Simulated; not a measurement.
Starting structure of a cell relaxation (symmetry kept):

```cif
data_structure
_symmetry_space_group_name_H-M 'R-3c:H'
_symmetry_Int_Tables_number 167
_cell_length_a 4.8228
_cell_length_b 4.8228
_cell_length_c 15.3454
_cell_angle_alpha 90.000
_cell_angle_beta 90.000
_cell_angle_gamma 120.000
_cell_volume 309.10
loop_
_atom_site_label
_atom_site_type_symbol
_atom_site_symmetry_multiplicity
_atom_site_Wyckoff_symbol
_atom_site_fract_x
_atom_site_fract_y
_atom_site_fract_z
_atom_site_occupancy
Fe1 Fe 6 b 0.00000 0.00000 0.50000 1
C1 C 6 a 0.33333 0.66667 0.41667 1
O1 O 18 e 0.60162 0.66667 0.41667 1
```

Method: DFT PBE+U, scalar-relativistic, plane waves, PAW.

Plane waves to 420 eV, a k mesh through Γ of 6×6×6 on the computed 10-atom cell and Gaussian smearing (0.02 eV); U_eff Fe 5.30 eV on the d shells (Löwdin-orthogonalised atomic orbitals); collinear spin from starting moments 3.9 3.9 0 0 0 0 0 0 0 0 μB.

Task: What does it relax to?

Result: The volume doesn't move by more than 0.01 Å³/atom to 10.30 Å³/atom, and the energy changes by under 0.1 meV/atom. The cell ends with a moment of 8.00 μB (only this magnetic start was tried). Final structure:
```
Fe C O
1.0
     2.41138    1.39221    5.11514
    -2.41138    1.39221    5.11514
     0.00000   -2.78442    5.11514
Fe C O
2 2 6
Cartesian
  0.0000 0.0000 0.0000
  0.0000 0.0000 7.6727
  0.0000 0.0000 3.8364
  0.0000 0.0000 11.5091
  -1.1175 1.3922 8.9515
  -0.6470 -1.6639 8.9515
  1.7644 0.2717 8.9515
  1.1175 -1.3922 6.3939
  0.6470 1.6639 6.3939
  -1.7644 -0.2717 6.3939
```

The state reached may not be the lowest one. The program reads another magnetic order as possibly lower. Moments started parallel, and an antiferromagnetic order may lie lower.

Cost: 1 run of about 1.2 core-minutes, on Intel Xeon Platinum 8259CL (Skylake/Cascade Lake) (shared hosts).